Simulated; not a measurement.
Crystal: CaIrO3.

```
CELL_PARAMETERS angstrom
1.57330 -4.93450 0.00000
1.57330 4.93450 0.00000
0.00000 0.00000 7.30190
ATOMIC_POSITIONS crystal
Ir 0.00000 0.00000 0.00000
Ir 0.00000 0.00000 0.50000
Ca 0.75020 0.24980 0.25000
Ca 0.24980 0.75020 0.75000
O 0.62760 0.37240 0.55050
O 0.37240 0.62760 0.05050
O 0.37240 0.62760 0.44950
O 0.62760 0.37240 0.94950
O 0.07560 0.92440 0.25000
O 0.92440 0.07560 0.75000
```

Base run:

- Program: an electronic-structure code
- Functional: LDA
- Potentials or basis: built-in PAW
- Cutoff: 420 eV (not typed: the program's choice for these potentials)
- k mesh: 7 × 7 × 3
- Occupations: fermi-dirac, width 0.05 eV
- Spin: no spin polarisation

Its results: band gap on the k mesh none (metal or under the smearing width); pressure -10.0 GPa; largest force 0.551 eV/Å.

The run is repeated on the same cell with these changes: functional from LDA to r2SCAN; cutoff from 420 eV (not typed: the program's choice for these potentials) to 500 eV (not typed: the program's choice for these potentials). What comes out?

Band gap on the k mesh none (metal or under the smearing width); pressure -1.6 GPa; largest force 0.260 eV/Å.

Caveats: spin-orbit coupling is left out, which moves the levels of the heavy elements; the PAW data sets come from PBE, with cores solved anew for the run's functional, which leaves a small shift of forces and pressure.

Wall-clock times with 10 atoms in the input: LDA band structure, 21 s; r2SCAN band structure, 34 s. They ran on 4 threads of Arm Neoverse V1. Launch command: `dft run input.yaml --threads 4 --pin off --max-ram 11264MiB --backend cpu --events-out ev --progress --plain --runs-dir out`. This isn't a like-for-like benchmark. The hosts were shared, so the times are rough. The program was a development build.
